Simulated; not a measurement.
# AgPt, space group R-3m: a charge-density difference against the sublattices

Computed with the DFT code, driven from Python.

Typed at the interpreter:
```pycon
>>> import dft as az
>>> import numpy as np
>>> SMEARING_WIDTH = 0.15
>>> ECUT = 460
>>> KGRID = (12, 12, 12)
>>> vectors0 = np.array([
...     [1.39767, 0.80695, 4.7465],
...     [-1.39767, 0.80695, 4.7465],
...     [0.0, -1.61389, 4.7465],
... ])
>>> sites = [
...     ("Ag", (0.0, 0.0, 0.0)),
...     ("Pt", (0.5, 0.5, 0.5)),
... ]
>>> def crystal_on(cell):
...     crystal = az.Crystal(lattice=az.Lattice.of(cell))
...     for symbol, position in sites:
...         crystal = crystal.atom(symbol, position)
...     return crystal
...
>>> def solve(crystal):
...     return (
...         crystal.calculation()
...         .functional(az.Functional.LDA)
...         .occupations(az.OccupationsMethod.FERMI_DIRAC, width=SMEARING_WIDTH)
...         .basis(ECUT, grid_basis="typed")
...         .kpoints(*KGRID)
...         .density()
...         .run(threads=1)
...     )
...
>>> whole = solve(crystal_on(vectors0))
>>> difference = whole.density().channels[0].density_e_per_ang3.copy()
>>> binding = whole.report["free_energy_ev"]
>>> for element in ["Ag", "Pt"]:
...     part = az.Crystal(lattice=az.Lattice.of(vectors0))
...     for symbol, position in sites:
...         if symbol == element:
...             part = part.atom(symbol, position)
...     alone = solve(part)
...     difference -= alone.density().channels[0].density_e_per_ang3
...     binding -= alone.report["free_energy_ev"]
...     print(f"{element} sublattice: {alone.report['n_electrons']:g} electrons, {alone.report['n_iterations']} iterations")
...
Ag sublattice: 19 electrons, 6 iterations
Pt sublattice: 18 electrons, 6 iterations
>>> voxel = abs(np.linalg.det(vectors0)) / difference.size
>>> print(f"energy of the crystal less its unpolarised sublattices: {binding / len(sites):.4f} eV/atom")
energy of the crystal less its unpolarised sublattices: -1.2506 eV/atom
>>> print(f"net charge of the difference {difference.sum() * voxel:.5f} e, charge rearranged {0.5 * np.abs(difference).sum() * voxel:.3f} e")
net charge of the difference 0.00000 e, charge rearranged 0.227 e
>>> print(f"extremes {difference.min():.4f} and {difference.max():.4f} e/A^3")
extremes -0.2775 and 0.1031 e/A^3
>>> for (symbol, position) in sites:
...     index = tuple(int(round(p * n)) % n for p, n in zip(position, difference.shape))
...     print(f"  change of the pseudo-density at the grid point nearest {symbol}: {difference[index]:+.4f} e/A^3")
...
  change of the pseudo-density at the grid point nearest Ag: -0.0568 e/A^3
  change of the pseudo-density at the grid point nearest Pt: -0.0545 e/A^3
>>> profile = difference.mean(axis=(0, 1))
>>> print("planar mean along the third vector:", np.round(profile[:: max(len(profile) // 12, 1)], 4))
planar mean along the third vector: [-0.0039 -0.0024  0.0013  0.0043  0.0036 -0.0018 -0.0061 -0.0018  0.0036
  0.0043  0.0013 -0.0024]
```

Reading the output:
- Spin is left out of this run.
- The mesh is modest for a metal, so energies can be off by several to tens of meV an atom and pressures by half a GPa or more; differences at equal mesh fare better.
- Spin-orbit coupling, which matters for elements this heavy, is left out.
- The fields are valence quantities on the plane-wave grid; their values near the nuclei depend on the potentials.
- This cell is a computed structure, which may not be the phase found in nature.
- Charge moved counts every rearrangement, bonding and polarisation too, and is no transfer between atoms; the bare sublattices are artificial references. Values near the nuclei depend on the potentials.
- The whole script took 15 s on 1 thread of Arm Neoverse V1, on a shared host, peak memory 0.47 GiB.
